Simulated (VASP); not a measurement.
Runs of VASP 6.6.1 on Si. Symmetry: Fd-3m, No. 227, cubic system. The conventional cell has a = 5.444 Å, b = 5.444 Å, c = 5.444 Å, α = 90.00°, β = 90.00°, γ = 90.00°. Si (site symmetry -43m) is surrounded by 4 Si at 2.36 Å. 

| task | level | potentials or basis | cell | k mesh | cutoff (eV) | grid for exact exchange (PRECFOCK) | exchange at q = 0 | share of exact exchange | mesh quality | gap on the mesh (eV) | pressure (GPa) | relaxed volume (Å³/atom) |
| --- | --- | --- | --- | --- | --- | --- | --- | --- | --- | --- | --- | --- |
| band structure | r2SCAN50 | VASP PAW PBE potentials, release 64 (Si) | as given | 4 × 4 × 4 | 520 | Fast | truncated | - | coarse | 3.39 | -2.3 | - |
| relaxation of cell and atoms | BLYP+D3 | VASP PAW PBE potentials, release 64 (Si) | relaxed | 8 × 8 × 8 | 600 | - | - | - | not flagged | (a) | 0.0 | 20.98 |
| band structure | r2SCAN-EpsX | VASP PAW PBE potentials, release 64 (Si) | as given | 4 × 4 × 4 | 520 | Normal | default | 0.0711 | coarse | 1.27 | 0.0 | - |
| relaxation of cell and atoms | BLYP+D3(BJ) | VASP PAW PBE potentials, release 64 (Si) | relaxed | 8 × 8 × 8 | 600 | - | - | - | not flagged | (b) | 0.0 | (c) |
| relaxation of cell and atoms | revPBE+D3(BJ) | VASP PAW PBE potentials, release 64 (Si) | relaxed | 8 × 8 × 8 | 600 | - | - | - | not flagged | 0.61 | 0.0 | 19.58 |
| relaxation of cell and atoms | PBEsol+D4 | VASP PAW PBE potentials, release 64 (Si) | relaxed | 8 × 8 × 8 | 600 | - | - | - | not flagged | 0.48 | 0.0 | 19.79 |
| band structure | HSE03 | VASP PAW PBE potentials, release 64 (Si) | as given | 4 × 4 × 4 | 520 | Fast | - | - | coarse | 1.17 | 0.3 | - |
| relaxation of cell and atoms | revPBE+D4 | VASP PAW PBE potentials, release 64 (Si) | relaxed | 8 × 8 × 8 | 600 | - | - | - | not flagged | 0.61 | 0.0 | 19.58 |
| band structure | HF | VASP PAW PBE potentials, release 64 (Si) | as given | 4 × 4 × 4 | 520 | Fast | default | - | coarse | - | 2.8 | - |
| relaxation of cell and atoms | RPBE+D4 | VASP PAW PBE potentials, release 64 (Si) | relaxed | 8 × 8 × 8 | 600 | - | - | - | not flagged | 0.62 | 0.0 | 19.49 |

Alike in all rows: no spin polarisation; smearing fermi-dirac 0.05 eV.

**Question.** Estimate the missing entries.

**Answer.** (a) 0.90; (b) 0.83; (c) 19.87.

Caveats: some runs use coarse meshes; the PAW data sets were made with another functional, which shifts forces and pressure a little; the mesh misses the band edges, which the band path finds closer together (some runs); an unscreened hybrid on a path of extra k points without a Coulomb cutoff has errors near the mesh points, so the bands along the path aren't reliable (some runs).

Runs at the PBE level aren't shown here.

Timing: 10 timed runs behind this (inputs of 2 atoms) took 14 s to 11 min of wall time each (median 26 s), on one MPI rank of various AMD EPYC and Intel Xeon processors. Of these: PBEsol+D4 cell relaxation, 14 s; revPBE+D4 cell relaxation, 17 s; BLYP+D3(BJ) cell relaxation, 24 s; BLYP+D3 cell relaxation, 29 s; HF band structure, 8.4 min; r2SCAN50 band structure, 11 min. Launch command: `mpirun -np 1 vasp_std > vasp.out`. This isn't a like-for-like benchmark. The hosts were shared with other jobs, which can slow a run.
